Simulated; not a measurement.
## Calculated coordination and Li-6 quadrupole coupling for Li8ZrO6

Cell: a computed structure from the Materials Project (it need not be an observed phase), taken as it stands.

Space group R-3:H (No. 148); a = 5.4529, c = 15.3874 Å, γ = 120.00°.

```
site  Wyckoff  site symmetry       x       y       z
 Li1      18f              1  0.0393  0.6878  0.4553
 Li4       6c             3.  0.0000  0.0000  0.3448
  Zr       3a            -3.  0.0000  0.0000  0.0000
   O      18f              1  0.0266  0.6779  0.5850
```

One atom of each set is listed; the run and its k-mesh use a cell of 15 atoms with edges of 6.02, 6.02, 6.02 Å.

The numbers come from a DFT calculation (r2SCAN, plane waves and PAW, scalar-relativistic, 500 eV cutoff, Γ-centred 5×5×5 k-points, Fermi–Dirac smearing 0.02 eV).

Q(Li-6) = -0.8080 mb.

Problem. Rank these Li sites by |C_Q|, smallest first.
A. Li1: 4 O at 1.88–2.00 Å; also 1 O at 3.15 Å
B. Li4: 6 O at 2.13–2.40 Å; also 6 Li at 2.49–2.64 Å

Solution. B (0.001 MHz, η = 0.00), A (0.003 MHz, η = 0.26).

An axis of threefold or higher order runs through Li4, so V_zz lies along it and η is zero. Like point charges on the first shell alone (each adding as 1/d³) would give the same order.

With these PAW files V_zz is typically within 2 to 3 % of all-electron values, but misses above 10 % occur on Li.

Cost: the run behind this (15 atoms in its input) took 36 s of wall time on one thread of Arm Neoverse V1. Command: `dft run input.yaml --threads 1 --pin off --max-ram 2560MiB --backend cpu --events-out ev --progress --plain --runs-dir out`. The host was shared, so the time is rough. The program was a development build.
